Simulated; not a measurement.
A first try at a convergence test of the plane-wave cutoff of In₂Au, space group Fm-3m, using the program through its Python package.

Script `in2au_ecut.py`:
```python
"""Cutoff test for In2Au."""

import csv

import dft
from pymatgen.core import Lattice, Structure
from pymatgen.io.ase import AseAtomsAdaptor

pmg_structure = Structure(
    Lattice([(0.0, 3.251, 3.251), (3.251, 0.0, 3.251), (3.251, 3.251, 0.0)]),
    ["In", "In", "Au"],
    [
        (0.25, 0.25, 0.25),
        (0.75, 0.75, 0.75),
        (0.0, 0.0, 0.0),
    ],
)
cell = dft.Crystal.from_ase(AseAtomsAdaptor.get_atoms(pmg_structure))

model = (
    cell.calculation()
    .occupations("gaussian", width=0.15)
    .functional(dft.Functional.LDA)
    .kpoints(4.5, 4, 4)  # the mesh must be finer for metals
)

rows = []
for value in [250, 300, 350, 400, 450, 500]:
    r = model.basis(value).run(threads=1).report
    rows.append((value, r["free_energy_ev"] / len(r["lattice"]["sites"]), r["n_iterations"], r["n_pw"]))

with open("ecut.csv", "w", newline="") as handle:
    writer = csv.writer(handle)
    writer.writerow(["cutoff (eV)", "F/atom (eV)", "iterations", "plane waves"])
    writer.writerows([round(v, 5) if isinstance(v, float) else v for v in row] for row in rows)

# the last row is the reference
for row in rows[:-1]:
    shift = 1000 * (row[1] - rows[-1][1])
    print(f"{row[0]}: {shift:+.2f} meV/atom" + ("  (within 1 meV)" if abs(shift) < 1 else ""))
```

Output of `python in2au_ecut.py`:
```text
Traceback (most recent call last):
  File "in2au_ecut.py", line 24, in <module>
    .kpoints(4.5, 4, 4)  # the mesh must be finer for metals
     ~~~~~~~^^^^^^^^^^^
  ...
dft.errors.InputError: .kpoints: mesh[0] is a whole number (an int, never a float), got 4.5
```
(Library frames cut from the traceback.)

What is wrong, and how is it mended?

The fault: a mesh division isn't a whole number. The correction:

```diff
--- before
+++ after
@@ -23,3 +23,3 @@
     .functional(dft.Functional.LDA)
-    .kpoints(4.5, 4, 4)  # the mesh must be finer for metals
+    .kpoints(6)  # the mesh must be finer for metals
 )
```

With that change:

Output of `python in2au_ecut.py`:
```text
DeckWarning: basis.ecutwfc = 250 eV is below the records' recommended 420 eV, and the density's cutoff is lower with it unless basis.ecutrho_ratio is high enough to keep the records' density cutoff: compare with a run at a higher cutoff
DeckWarning: basis.ecutwfc = 300 eV is below the records' recommended 420 eV, and the density's cutoff is lower with it unless basis.ecutrho_ratio is high enough to keep the records' density cutoff: compare with a run at a higher cutoff
DeckWarning: basis.ecutwfc = 350 eV is below the records' recommended 420 eV, and the density's cutoff is lower with it unless basis.ecutrho_ratio is high enough to keep the records' density cutoff: compare with a run at a higher cutoff
DeckWarning: basis.ecutwfc = 400 eV is below the records' recommended 420 eV, and the density's cutoff is lower with it unless basis.ecutrho_ratio is high enough to keep the records' density cutoff: compare with a run at a higher cutoff
250: +1099.57 meV/atom
300: +87.96 meV/atom
350: +4.37 meV/atom
400: +1.13 meV/atom
450: +0.29 meV/atom  (within 1 meV)
```
(Warnings from the package without file and line.)

File `ecut.csv` afterwards:
```csv
cutoff (eV),F/atom (eV),iterations,plane waves
250,-7925.60815,7,609
300,-7926.61976,6,869
350,-7926.70335,6,965
400,-7926.70658,6,1243
450,-7926.70742,6,1459
500,-7926.70771,6,1807
```

The mesh is modest for a metal, so energies can be off by several to tens of meV an atom and pressures by half a GPa or more; differences at equal mesh fare better. Spin-orbit coupling, which matters for elements this heavy, is left out. The starting cell is as deposited in a crystallographic database; the results hold for this polymorph, which needn't be the stable one. Shifts are counted from the last row, which is itself no proven limit. The whole script took 8.1 s on 1 thread of Intel(R) Xeon(R) Platinum 8488C (Sapphire Rapids), with other jobs on the host, peak memory 0.5 GiB.

(Lines on the test bed's own set-up are left out of the output.)
